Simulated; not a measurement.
# KZnP3O9: Coordination and 17O quadrupole coupling

Cell: a Materials Project structure (computed, not necessarily an observed phase).

Space group P-6c2 (No. 188); a = 6.6913, c = 10.0097 Å, γ = 120.00°.

| site | Wyckoff | site symmetry | x | y | z |
| --- | --- | --- | --- | --- | --- |
| K | 2a | 3.2 | 0.0000 | 0.0000 | 0.0000 |
| Zn | 2e | 3.2 | 0.6667 | 0.3333 | 0.0000 |
| P | 6k | m.. | 0.3910 | 0.4407 | 0.2500 |
| O11 | 12l | 1 | 0.9284 | 0.5927 | 0.1212 |
| O23 | 6k | m.. | 0.1428 | 0.4284 | 0.2500 |

One atom of each set is listed.

Method: Kohn–Sham DFT, r2SCAN, plane waves and PAW, scalar-relativistic, 500 eV cutoff, Γ-centred 4×4×3 k-points, Fermi–Dirac smearing 0.02 eV.

Q(17O) = -25.58 mb.

Task: Order the O environments from the weakest to the strongest quadrupole coupling.
A. O23: 2 P at 1.61–1.62 Å, angle 137°
B. O11: 1 P at 1.50 Å, 1 Zn at 2.12 Å, angle 138°; also 1 K at 2.80 Å

Result: B (5.97 MHz, η = 0.37), A (8.85 MHz, η = 0.46).

At O11 V_zz points along the shorter of its two bonds, to P (within 6°). At O23 V_zz runs parallel to the line that joins its two neighbours (within 1°). Like point charges on the first shell alone (each adding as 1/d³) would give the same order.

At this cell the principal stresses reach 5 GPa in size with r2SCAN, which can matter for small gradients. The largest force is 0.4 eV/Å, so the atoms aren't at the calculated equilibrium and relaxing them would move these values.

The run behind this (28 atoms in its input) took 71 s (wall time) on one thread of Intel Xeon Platinum 8375C (Ice Lake). The command was `dft run input.yaml --threads 1 --pin off --max-ram 2560MiB --backend cpu --events-out ev --progress --plain --runs-dir out`. The host was shared, so the time is rough. The program was a development build.
